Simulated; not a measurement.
## Deforming YRh

```
CELL_PARAMETERS angstrom
3.40700 0.00000 0.00000
0.00000 3.40700 0.00000
0.00000 0.00000 3.40700
ATOMIC_POSITIONS crystal
Y 0.50000 0.50000 0.50000
Rh 0.00000 0.00000 0.00000
```

Atoms are numbered in the order listed.

The cell is COD entry 2310893, as deposited and not checked against the literature; nothing was relaxed.

Computed with DFT, PBEsol, all-electron PAW with datasets made for the crystal, scalar-relativistic.

Settings: a Γ-centred 11×11×11 k mesh, Fermi–Dirac smearing of 0.05 eV, cutoff 240 eV (chosen by the program for this cell), no spin polarisation.

The unchanged cell is at -2.45 GPa.

In a metal, stresses and small energies carry noise from the k mesh.

x, y and z are the Cartesian axes of the cell as listed; fractional coordinates follow a strain, and an engineering shear is twice the off-diagonal strain component.

Q: With this change (equal xy, yz and zx engineering shear strains of -2 %), what becomes of the energy and stress?

A: Energy change +3 meV/atom; stress change (xx, yy, zz, yz, xz, xy) 0.11, 0.11, 0.11, 0.81, 0.81, 0.81 GPa, compression positive.

With equal xy, yz and zx engineering shear strains of -1 %: energy change under 1 meV/atom; stress change (xx, yy, zz, yz, xz, xy) 0.03, 0.03, 0.03, 0.39, 0.39, 0.39 GPa, compression positive.

Q: With this change (equal xy, yz and zx engineering shear strains of +1 %), what becomes of the energy and stress?

A: Energy change under 1 meV/atom; stress change (xx, yy, zz, yz, xz, xy) 0.03, 0.03, 0.03, -0.37, -0.37, -0.37 GPa, compression positive.

Q: With this change (equal xy, yz and zx engineering shear strains of +2 %), what becomes of the energy and stress?

A: Energy change +3 meV/atom; stress change (xx, yy, zz, yz, xz, xy) 0.10, 0.10, 0.10, -0.71, -0.71, -0.71 GPa, compression positive.

Time and hardware: 5 timed runs behind this (inputs of 2 atoms) took 9.8 to 20 s of wall time each (median 17 s), on one thread of Arm Neoverse V2 or Intel Xeon 6975P-C (Granite Rapids). Launch command: `dft run input.yaml --threads 1 --pin off --max-ram 3072MiB --backend cpu --events-out ev --progress --plain --runs-dir out`. The hosts were shared, and the program was a development build.
